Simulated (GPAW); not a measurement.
**BAs: relaxation of cell and atoms with revPBE+D4**

BAs:

```
CELL_PARAMETERS angstrom
0.00000 2.38850 2.38850
2.38850 0.00000 2.38850
2.38850 2.38850 0.00000
ATOMIC_POSITIONS crystal
As 0.75000 0.75000 0.75000
B 0.00000 0.00000 0.00000
```

| Property | Result |
| --- | --- |
| Program | GPAW 26.7.0 |
| Task | relaxation of cell and atoms |
| Functional | revPBE |
| Dispersion | D4 |
| Potentials or basis | the program's PAW data sets (release 1.2.1) made for this functional |
| Cutoff | 800 eV |
| Basis | pw |
| k mesh | 10 × 10 × 10 |
| Occupations | fermi-dirac, width 0.05 eV |
| Spin | no spin polarisation |
| Maxiter | 150 |
| Optimizer | LBFGS |
| Fmax | 0.01 eV/Å |
| Max steps | 100 |
| Convergence | density=1e-05 forces=0.0001 |

```
Relaxed volume                         : 13.26 Å³/atom
Relaxed cell                           : a = 3.348 Å, b = 3.348 Å, c = 3.348 Å, α = 60.00°, β = 60.00°, γ = 60.00°
Space group after relaxing (to 0.05 Å) : F-43m (No. 216)
Energy gained by relaxing              : 3.8 meV/atom
Ionic steps                            : 3
Pressure after relaxing                : 0.1 GPa
Band gap on the k mesh                 : 1.17 eV, indirect (least direct gap 3.33 eV)
Dispersion energy per atom             : -0.725 eV
```

The path:
| step | energy change (eV) | largest force (eV/Å) | pressure (GPa) | volume (Å³) |
| --- | --- | --- | --- | --- |
| 1 | 0.0000 | 0.0000 | -3.61 | 27.25 |
| 2 | -0.0034 | 0.0000 | -2.75 | 27.07 |
| 3 | -0.0076 | 0.0000 | 0.09 | 26.53 |

Final structure:
```
CELL_PARAMETERS angstrom
0.00000 2.36712 2.36712
2.36712 0.00000 2.36712
2.36712 2.36712 0.00000
ATOMIC_POSITIONS crystal
As 0.75000 0.75000 0.75000
B 0.00000 0.00000 0.00000
```

Levels at points of the mesh, in eV from the valence-band top:
```
           k point  band 1  band 2  band 3  band 4  band 5  band 6  band 7
(0.00, 0.00, 0.00)  -15.65    0.00    0.00    0.00    3.33    3.33    3.33
(0.50, 0.00, 0.00)  -12.68   -9.00   -1.87   -1.87    2.88    4.83    4.83
(0.50, 0.50, 0.00)  -11.30   -8.71   -4.19   -4.19    1.40    1.46   11.73
(0.50, 0.50, 0.50)  -12.68   -9.00   -1.87   -1.87    2.88    4.83    4.83
```

It took 44 s on 1 thread of Intel(R) Xeon(R) 6975P-C (Granite Rapids), on a shared host, peak memory 0.25 GiB.

Caveat: the real-space grid changes only in steps as the cell moves. Expect the measured gap to be larger: semilocal functionals such as revPBE lack the derivative discontinuity.
